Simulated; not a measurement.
# CdTe with a defect (H on a Te site): a single-point run

The task is a single point on CdTe with a defect (H on a Te site) that gives the gradients at the nuclei.

The COD entry's cell or inner coordinates are ideal or old and differ from later refinements, so a difference from it is no clean test against experiment.

Method: DFT, PBE, plane-wave PAW, default files, scalar-relativistic.

## (1) The system as given

Symmetry: F-43m, No. 216, cubic system. Conventional cell: a = 19.230 Å, b = 19.230 Å, c = 19.230 Å, α = 90.00°, β = 90.00°, γ = 90.00°. Cd (site symmetry 3m) has 1 H at 2.78 Å and 3 Te at 2.78 Å in its first shell of neighbours. Around Cd (site symmetry 2mm) lie 4 Te at 2.78 Å. Cd (site symmetry m) is surrounded by 4 Te at 2.78 Å. Cd (site symmetry -43m) is surrounded by 4 Te at 2.78 Å. Cd (site symmetry 3m) is surrounded by 4 Te at 2.78 Å. H (site symmetry -43m) is surrounded by 4 Cd at 2.78 Å. Te (site symmetry m) is surrounded by 4 Cd at 2.78 Å. Te (site symmetry 3m) has 4 Cd at 2.78 Å in its first shell of neighbours. Only part of the 10 independent sites is listed.

The input asks for a charge of +1 e on the cell.

As a file:

```xyz
54
Lattice="0.0000 9.6150 9.6150 9.6150 0.0000 9.6150 9.6150 9.6150 0.0000" Properties=species:S:1:pos:R:3 pbc="T T T"
Cd    0.0000    0.0000    0.0000
Cd    3.2050    3.2050    0.0000
Cd    6.4100    6.4100    0.0000
Cd    3.2050    0.0000    3.2050
Cd    6.4100    3.2050    3.2050
Cd    9.6150    6.4100    3.2050
Cd    6.4100    0.0000    6.4100
Cd    9.6150    3.2050    6.4100
Cd   12.8200    6.4100    6.4100
Cd    0.0000    3.2050    3.2050
Cd    3.2050    6.4100    3.2050
Cd    6.4100    9.6150    3.2050
Cd    3.2050    3.2050    6.4100
Cd    6.4100    6.4100    6.4100
Cd    9.6150    9.6150    6.4100
Cd    6.4100    3.2050    9.6150
Cd    9.6150    6.4100    9.6150
Cd   12.8200    9.6150    9.6150
Cd    0.0000    6.4100    6.4100
Cd    3.2050    9.6150    6.4100
Cd    6.4100   12.8200    6.4100
Cd    3.2050    6.4100    9.6150
Cd    6.4100    9.6150    9.6150
Cd    9.6150   12.8200    9.6150
Cd    6.4100    6.4100   12.8200
Cd    9.6150    9.6150   12.8200
Cd   12.8200   12.8200   12.8200
H     1.6025    1.6025    1.6025
Te    4.8075    4.8075    1.6025
Te    8.0125    8.0125    1.6025
Te    4.8075    1.6025    4.8075
Te    8.0125    4.8075    4.8075
Te   11.2175    8.0125    4.8075
Te    8.0125    1.6025    8.0125
Te   11.2175    4.8075    8.0125
Te   14.4225    8.0125    8.0125
Te    1.6025    4.8075    4.8075
Te    4.8075    8.0125    4.8075
Te    8.0125   11.2175    4.8075
Te    4.8075    4.8075    8.0125
Te    8.0125    8.0125    8.0125
Te   11.2175   11.2175    8.0125
Te    8.0125    4.8075   11.2175
Te   11.2175    8.0125   11.2175
Te   14.4225   11.2175   11.2175
Te    1.6025    8.0125    8.0125
Te    4.8075   11.2175    8.0125
Te    8.0125   14.4225    8.0125
Te    4.8075    8.0125   11.2175
Te    8.0125   11.2175   11.2175
Te   11.2175   14.4225   11.2175
Te    8.0125    8.0125   14.4225
Te   11.2175   11.2175   14.4225
Te   14.4225   14.4225   14.4225
```

## (2) The run

Contents of input.yaml:

```yaml
crystal:
  lattice:
    - [0.0, 9.615, 9.615]
    - [9.615, 0.0, 9.615]
    - [9.615, 9.615, 0.0]
  atoms:
    - { symbol: Cd, position: [0.0, 0.0, 0.0] }
    - { symbol: Cd, position: [0.0, 0.0, 0.3333333333] }
    - { symbol: Cd, position: [0.0, 0.0, 0.6666666667] }
    - { symbol: Cd, position: [0.0, 0.3333333333, 0.0] }
    - { symbol: Cd, position: [0.0, 0.3333333333, 0.3333333333] }
    - { symbol: Cd, position: [0.0, 0.3333333333, 0.6666666667] }
    - { symbol: Cd, position: [0.0, 0.6666666667, 0.0] }
    - { symbol: Cd, position: [0.0, 0.6666666667, 0.3333333333] }
    - { symbol: Cd, position: [0.0, 0.6666666667, 0.6666666667] }
    - { symbol: Cd, position: [0.3333333333, 0.0, 0.0] }
    - { symbol: Cd, position: [0.3333333333, 0.0, 0.3333333333] }
    - { symbol: Cd, position: [0.3333333333, 0.0, 0.6666666667] }
    - { symbol: Cd, position: [0.3333333333, 0.3333333333, 0.0] }
    - { symbol: Cd, position: [0.3333333333, 0.3333333333, 0.3333333333] }
    - { symbol: Cd, position: [0.3333333333, 0.3333333333, 0.6666666667] }
    - { symbol: Cd, position: [0.3333333333, 0.6666666667, 0.0] }
    - { symbol: Cd, position: [0.3333333333, 0.6666666667, 0.3333333333] }
    - { symbol: Cd, position: [0.3333333333, 0.6666666667, 0.6666666667] }
    - { symbol: Cd, position: [0.6666666667, 0.0, 0.0] }
    - { symbol: Cd, position: [0.6666666667, 0.0, 0.3333333333] }
    - { symbol: Cd, position: [0.6666666667, 0.0, 0.6666666667] }
    - { symbol: Cd, position: [0.6666666667, 0.3333333333, 0.0] }
    - { symbol: Cd, position: [0.6666666667, 0.3333333333, 0.3333333333] }
    - { symbol: Cd, position: [0.6666666667, 0.3333333333, 0.6666666667] }
    - { symbol: Cd, position: [0.6666666667, 0.6666666667, 0.0] }
    - { symbol: Cd, position: [0.6666666667, 0.6666666667, 0.3333333333] }
    - { symbol: Cd, position: [0.6666666667, 0.6666666667, 0.6666666667] }
    - { symbol: H, position: [0.0833333333, 0.0833333333, 0.0833333333] }
    - { symbol: Te, position: [0.0833333333, 0.0833333333, 0.4166666667] }
    - { symbol: Te, position: [0.0833333333, 0.0833333333, 0.75] }
    - { symbol: Te, position: [0.0833333333, 0.4166666667, 0.0833333333] }
    - { symbol: Te, position: [0.0833333333, 0.4166666667, 0.4166666667] }
    - { symbol: Te, position: [0.0833333333, 0.4166666667, 0.75] }
    - { symbol: Te, position: [0.0833333333, 0.75, 0.0833333333] }
    - { symbol: Te, position: [0.0833333333, 0.75, 0.4166666667] }
    - { symbol: Te, position: [0.0833333333, 0.75, 0.75] }
    - { symbol: Te, position: [0.4166666667, 0.0833333333, 0.0833333333] }
    - { symbol: Te, position: [0.4166666667, 0.0833333333, 0.4166666667] }
    - { symbol: Te, position: [0.4166666667, 0.0833333333, 0.75] }
    - { symbol: Te, position: [0.4166666667, 0.4166666667, 0.0833333333] }
    - { symbol: Te, position: [0.4166666667, 0.4166666667, 0.4166666667] }
    - { symbol: Te, position: [0.4166666667, 0.4166666667, 0.75] }
    - { symbol: Te, position: [0.4166666667, 0.75, 0.0833333333] }
    - { symbol: Te, position: [0.4166666667, 0.75, 0.4166666667] }
    - { symbol: Te, position: [0.4166666667, 0.75, 0.75] }
    - { symbol: Te, position: [0.75, 0.0833333333, 0.0833333333] }
    - { symbol: Te, position: [0.75, 0.0833333333, 0.4166666667] }
    - { symbol: Te, position: [0.75, 0.0833333333, 0.75] }
    - { symbol: Te, position: [0.75, 0.4166666667, 0.0833333333] }
    - { symbol: Te, position: [0.75, 0.4166666667, 0.4166666667] }
    - { symbol: Te, position: [0.75, 0.4166666667, 0.75] }
    - { symbol: Te, position: [0.75, 0.75, 0.0833333333] }
    - { symbol: Te, position: [0.75, 0.75, 0.4166666667] }
    - { symbol: Te, position: [0.75, 0.75, 0.75] }
total_charge: 1
kpoints:
  mp_grid: { grid: [2, 2, 2] }
scf:
  occupations: { method: fermi_dirac, width: 0.01 }
  convergence: { dr2_threshold: 1.0e-14 }
  max_iter: 60
hamiltonian:
  xc: pbe
  pseudopotentials: { kind: paw }
output:
  forces: true
  stress: true
  populations: true
  efg:
    quadrupole_moments_barn: { H: 0.00285783 }
    contact_densities: true
```

Command:

```console
dft run input.yaml --threads 4 --pin off --max-ram 10240MiB --backend cpu --events-out ev --progress --plain --runs-dir out
```

**Question.** How will this run end, and is anything wrong with its input?

The program finished normally, with warnings (gradients without spin orbit, slots ram shed). Convergence says nothing about whether the input makes sense.

In the input, scf.convergence.dr2_threshold is 1.0e-14. The risk: threshold needlessly tight. Once met, so tight a threshold does no harm; it costs cycles.

Run again and compare: delete scf.convergence.dr2_threshold (the default then holds).

Of two timed runs behind this (inputs of 54 atoms), the shorter took 2.4 min of wall time and the longer 3.7 min, on 4 threads of Arm Neoverse V1. The hosts were shared, so the times are rough. The program was a development build.
